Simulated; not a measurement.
Zr2Au:

```xyz
3
Lattice="-1.6360 1.6360 5.7500 1.6360 -1.6360 5.7500 1.6360 1.6360 -5.7500" Properties=species:S:1:pos:R:3 pbc="T T T"
Au    0.0000    0.0000    0.0000
Zr    0.0000    0.0000    7.5900
Zr    0.0000    0.0000    3.9100
```

Base run:

| Quantity | Value |
| --- | --- |
| Program | unnamed code |
| Functional | PBEsol |
| Potentials or basis | built-in PAW |
| Cutoff | 420 eV (not typed: the program's choice for these potentials) |
| k mesh | 11 × 11 × 11 |
| Occupations | fermi-dirac, width 0.05 eV |
| Spin | no spin polarisation |

Its results: band gap on the k mesh none (metal or under the smearing width); pressure -0.2 GPa; largest force 0.032 eV/Å.

The run is repeated on the same cell with these changes: spin from no spin polarisation to spin-orbit coupling, no magnetisation; potential files from those of the base run to others of the same set. What comes out?

Band gap on the k mesh none (metal or under the smearing width); pressure -0.6 GPa; largest force 0.118 eV/Å.

Caveats: the PAW data sets come from PBE, with cores solved anew for the run's functional, which leaves a small shift of forces and pressure; spin-orbit coupling is left out, which moves the levels of the heavy elements (some runs).

Wall times with 3 atoms in the input: PBEsol band structure, 6 s; PBEsol band structure with spin-orbit coupling, 38 s. They ran on 2 threads of Intel Xeon 6975P-C (Granite Rapids). The times give a sense of scale, and aren't a controlled comparison. The hosts were shared, so the times are rough. The program was a development build.
